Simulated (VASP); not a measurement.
Set up this calculation in VASP 6.6.1, as the native input.

```yaml
Task: relaxation of cell and atoms
Functional: PBE
Potentials_or_basis: VASP PAW PBE potentials, release 64 (Ag, I)
Cutoff: 300 eV
k_mesh: 4 × 4 × 4
Occupations: gaussian, width 0.03 eV
Spin: no spin polarisation
Further_INCAR_settings: ALGO = Normal; EDIFF = 1e-07; IBRION = 2; EDIFFG = -0.005; NSW = 90; ISIF = 3
```

The structure of AgI lies in POSCAR:

```
AgI                                     
1.0
    0.0000000000      3.0845000000      3.0845000000
    3.0845000000      0.0000000000      3.0845000000
    3.0845000000      3.0845000000      0.0000000000
  Ag              I             
     1     1
Direct
     0.0000000000000000    0.0000000000000000    0.0000000000000000
     0.5000000000000000    0.5000000000000000    0.5000000000000000
```

Measurements of this composition are mostly on another form, of space group No. 229.

One way to write it, as run:

INCAR

```
ALGO = Normal ; EDIFF = 1E-7
EDIFFG = -0.005 ; ENCUT = 300
GGA = PE ; IBRION = 2
ISIF = 3 ; ISMEAR = 0
LASPH = True ; LCHARG = False
LREAL = False ; LWAVE = False
NELM = 80 ; NSW = 90
PREC = Accurate ; SIGMA = 0.03
```

KPOINTS

```
k-points
0
Gamma
  4 4 4
```

Potentials or basis: VASP PAW PBE potentials, release 64 (Ag, I).

Command:

```console
$ cat potpaw_PBE.64/Ag/POTCAR potpaw_PBE.64/I/POTCAR > POTCAR
$ mpirun -np 1 vasp_std > vasp.out
```

Results of the run:

```
Relaxed volume                         : 29.37 Å³/atom
Relaxed cell                           : a = 4.363 Å, b = 4.363 Å, c = 4.363 Å, α = 60.00°, β = 60.00°, γ = 60.00°
Space group after relaxing (to 0.05 Å) : Fm-3m (No. 225)
Energy gained by relaxing              : 0.0 meV/atom
Ionic steps                            : 2
Pressure after relaxing                : 0.0 GPa
Band gap on the k mesh                 : 0.72 eV, indirect (least direct gap 2.24 eV)
```

Caveat: the k mesh is coarse (spacing up to 0.44 Å⁻¹), so the values aren't converged; the cutoff is under 1.25 times the usual one of these potentials, so pressure, stress and relaxed cells hold a basis-set (Pulay) error; spin-orbit coupling is left out, which moves the levels of the heavy elements.

Run time: 5.9 s on 1 thread of Intel(R) Xeon(R) 6975P-C (Granite Rapids), on a shared host, peak memory 0.15 GiB.
